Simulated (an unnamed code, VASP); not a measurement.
**Two plane-wave programs on TiAl2**

```
Ti Al
1.0
     1.93944   -5.99161    0.00000
     1.93944    5.99161    0.00000
     0.00000    0.00000    3.95024
Ti Al
2 4
Cartesian
  1.9394 -4.1180 0.0000
  1.9394 4.1180 0.0000
  1.9394 0.0000 0.0000
  0.0000 0.0000 1.9751
  1.9394 -2.0657 1.9751
  1.9394 2.0657 1.9751
```

The cell comes from a database or a generator and needn't be the stable form of this composition.

Alike in both runs: functional PBE; dispersion D3(BJ); k mesh 10 × 10 × 10; occupations gaussian, width 0.1 eV; no spin polarisation.

The unnamed code relaxed the structure, and its values are those at the end. VASP's run is a single point on that final structure, the one shown.

|  | VASP | unnamed code |
| --- | --- | --- |
| version | VASP 6.6.1 | unnamed code |
| potentials or method | VASP PAW PBE potentials, release 64 (Ti_sv, Al) | scalar-relativistic, plane waves, PAW |
| plane-wave cutoff (eV) | 520 | 420 |
| valence electrons in the cell | 36 | 36 |

```csv
,VASP,unnamed code,unnamed code less VASP
gap on the k mesh at the Fermi level (eV),none,none,-
pressure (GPa),0.0,0.0,+0.02
```

A gap of «none» marks a metal or a gap that the smearing closes.

Caveats: pairwise dispersion overbinds metals, which lowers pressure and volume.

Time and hardware:

- unnamed code: 103 s of wall time on 1 thread of an Arm Neoverse V2, started by `dft run input.yaml --threads 1 --pin off --max-ram 2560MiB --backend cpu --events-out ev --progress --plain --runs-dir out`.

Each run was timed once on a host shared with other jobs, which can slow it. The unnamed code's time covers its whole relaxation, of 5 steps. The unnamed code was a development build. These times show the scale of the cost.
